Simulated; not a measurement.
SrB$_{6}$ (Pm-3m)

Computed with DFT PBE, scalar-relativistic, plane waves, PAW.

Settings: cutoff 420 eV, Γ-centred mesh 8×8×8 on the computed 7-atom cell, Gaussian smearing of 0.01 eV; no spin polarisation.

The structure is relaxed at this level of theory with its symmetry kept. Whether it is the stable form of this composition wasn't checked.

```
CELL_PARAMETERS angstrom
4.19686 0.00000 0.00000
0.00000 4.19686 0.00000
0.00000 0.00000 4.19686
ATOMIC_POSITIONS crystal
Sr 0.00000 0.00000 0.00000
B 0.50000 0.50000 0.20314
B 0.50000 0.50000 0.79686
B 0.20314 0.50000 0.50000
B 0.79686 0.50000 0.50000
B 0.50000 0.20314 0.50000
B 0.50000 0.79686 0.50000
```

```json
{
 "Space group": "Pm-3m (No. 221)",
 "Volume per atom": "10.56 Å³",
 "Formation energy from the elements' standard states (uncorrected)": "-0.453 eV/atom",
 "Kohn–Sham band gap": "zero, with almost no states at the Fermi level",
 "Density of states at the Fermi level": "0.00 states/eV per cell (so small that it hangs on the mesh: a semimetal, or crossings between mesh points)",
 "Löwdin character within 0.5 eV of the Fermi level": "B 2p 91 %, unprojected 8 %",
 "Bader charges (e)": "Sr (1 in the cell) 1.51, B (6 in the cell) -0.25"
}
```

The smearing is narrow for a metal on this mesh.

Cost: 1 run of about 0.93 core-minutes, on Arm Neoverse V1 (shared hosts).